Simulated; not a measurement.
# AlCuBr4: gradients before and after relaxing the atoms

Start: an entry of the Crystallography Open Database (COD).

Space group P-42c (No. 112); a = 5.7321, c = 10.6046 Å.

```csv
site,Wyckoff,site symmetry,x,y,z
Al,2b,222.,0.5000,0.0000,0.2500
Cu,2f,-4..,0.5000,0.5000,0.5000
Br,8n,1,0.7409,0.2288,0.3726
```

One atom of each set is listed.

The numbers come from a DFT calculation (PBE, plane waves and PAW (field gradients read without the response of the frozen cores, which leaves them typically 4 to 6 % off), scalar-relativistic, 420 eV cutoff, Γ-centred 5×5×3 k-points, Fermi–Dirac smearing 0.02 eV).

The largest force at the start is 0.36 eV/Å. Relaxing the ions at fixed cell moves them by 0.030 Å at most (atom 5, Br) and 0.025 Å rms.

```
site  moved (Å)                          first shell before                           first shell after  V_zz before (10²¹ V/m²)  η before
  Al      0.000                              4 Br at 2.31 Å                              4 Br at 2.33 Å                    -0.17      0.76
  Cu      0.000                              4 Br at 2.48 Å                              4 Br at 2.46 Å                    -0.36      0.00
  Br      0.030  1 Al at 2.31 Å, 1 Cu at 2.48 Å, angle 109°  1 Al at 2.33 Å, 1 Cu at 2.46 Å, angle 109°                     24.7      0.87
```

(1) How do the gradients change?

## Answers

(1) 

```tsv
site	V_zz after	η after	change of V_zz
Al	0.16	0.57	–
Cu	-0.38	0.00	-0.02
Br	26.0	0.84	+1.25
```

The largest change of V_zz along a kept axis is on Br, from 24.7 to 26.0. In per cent, |V_zz| changes by +5 on Br (all sites that start above 0.5). On Al the largest principal value lies along another axis in the second run, so the two V_zz can't be compared directly.

Of two timed runs behind this (inputs of 12 atoms), the shorter took 19 s of wall time and the longer 42 s, on one thread of Intel Xeon Platinum 8488C (Sapphire Rapids). Launch command: `dft run input.yaml --threads 1 --pin off --max-ram 3072MiB --backend cpu --events-out ev --progress --plain --runs-dir out`. The hosts were shared, so the times are rough. The program was a development build.
